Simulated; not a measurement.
## ZrAu2: how the free axis answers a strain

ZrAu2, I4/mmm, a = 3.595 Å, c = 8.852 Å. The structure is a Materials Project entry; whether it is the stable form wasn't checked. The program: PBE, PAW, 420 eV, Γ-centred 10×10×4 mesh on 6 atoms, Gaussian smearing 0.10 eV; no spin polarisation. Series: biaxial strain in the a-b plane, c and atoms relaxed; x is the strain in per cent. y is the change of c in per cent of 8.852 Å.

| x (%) | y (%) |
| --- | --- |
| -6.0 | 9.69 |
| -4.0 | 4.93 |
| -2.0 | ? |
| 0.0 | 0.00 |
| 2.0 | -1.54 |
| 4.0 | -2.80 |
| 6.0 | -3.84 |

Q: Fit y = c1 x + c2 x² to the other rows, say what c1 measures, and predict the missing y.

A: Least squares on the rows shown. y = −1.072 x + 0.07920 x². With no stress along c, c1 = −2C13/C33 = -1.072. With a term in x³ added, the coefficient of x becomes -0.8540, 20 % less, which shows how far this figure hangs on the form. At x = -2.0 the fit asked for gives 2.46 %. The run gave 2.00 %, so the fit is 0.46 % too high, within twice the rms miss on the fitted rows (0.39 %).

Spin–orbit coupling is left out, which can shift energies with elements as heavy as these.

Wall time of the runs with 6 atoms in the input, where recorded: PBE single point, 19 s; PBE cell relaxation (6 runs), 1.7 to 2.1 min each. They ran on one thread (processor not recorded). Each time covers all that its run computed. The program was a development build.
